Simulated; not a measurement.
# Li2O with hydrogen replacing O — gradients around a point defect

Defect: hydrogen replacing O, cell charge +1, 24 atoms; a supercell of Li2O (antifluorite type, Fm-3m) built from a refined structure from the COD, with the ions relaxed around the defect (PBE).

```cif
data_Li16HO7
_symmetry_space_group_name_H-M 'Fm-3m'
_symmetry_Int_Tables_number 225
_cell_length_a 9.2200
_cell_length_b 9.2200
_cell_length_c 9.2200
_cell_angle_alpha 90.000
_cell_angle_beta 90.000
_cell_angle_gamma 90.000
loop_
_atom_site_label
_atom_site_type_symbol
_atom_site_symmetry_multiplicity
_atom_site_Wyckoff_symbol
_atom_site_fract_x
_atom_site_fract_y
_atom_site_fract_z
Li1 Li 32 f 0.1334 0.1334 0.1334
Li4 Li 32 f 0.6222 0.3778 0.3778
H H 4 a 0.0000 0.0000 0.0000
O18 O 24 d 0.2500 0.2500 0.0000
O24 O 4 b 0.5000 0.5000 0.5000
```

One atom of each set is listed; the run and its k-mesh use a cell of 24 atoms with edges of 6.52, 6.52, 6.52 Å.

The numbers come from a DFT calculation (PBE, plane waves and PAW, scalar-relativistic, 420 eV cutoff, Γ-centred 4×4×4 k-points, Fermi–Dirac smearing 0.01 eV, cell charge +1).

Conventions: |V_zz| ≥ |V_yy| ≥ |V_xx|, η = (V_xx − V_yy)/V_zz, C_Q = eQV_zz/h.

Moments used: Q(2H) = 2.858 mb; Q(7Li) = -40.10 mb; Q(17O) = -25.58 mb.

(1) What gradients do the nuclei at and around the defect feel?

Results:

(1) The run is not spin-polarised.

```
site  atoms alike  distance (Å)  to the next image (Å)  V_zz (10²¹ V/m²)     η  C_Q (MHz)
   H            1          0.00                   6.52              0.00     –          0
 Li1            8          2.13                   4.94              0.28  0.00     -0.269
 O18            6          3.26                   3.26              0.31  0.76     -0.192
 Li4            8          3.83                   3.83            -0.030  0.00      0.029
 O24            1          4.61                   4.61              0.00     –          0
```

In the pure host every site is cubic and has no gradient, so all of these come from the defect and its images; values under about 0.05 can also be noise of the relaxation.

The impurity has 8 Li at 2.13 Å.

The defect repeats with the cell of 24 atoms, so it feels its images. O18, Li4 and O24 lie about as near to a second image as to the first, so V_zz and η there (zeros too) aren't those beside a lone defect. The relaxation keeps the site symmetry m-3m of the start, so the impurity can't leave its site; a start off the site could end lower. A uniform background compensates the cell's charge. With these PAW files V_zz is typically within 2 to 3 % of all-electron values, but misses above 10 % occur on Li. The cell keeps the host's lattice, and with the defect in it the PBE pressure is 10 GPa (in a charged cell this depends on the convention for the mean potential).

The relaxation (4 steps) took 23 s of wall time (23 s of CPU time) and 0.48 GiB at its peak, on 1 thread of Arm Neoverse V2 (aarch64; 8 cores open to the job, memory cap 3.0 GiB, no GPU), a shared host with a load of 0.4 a core.
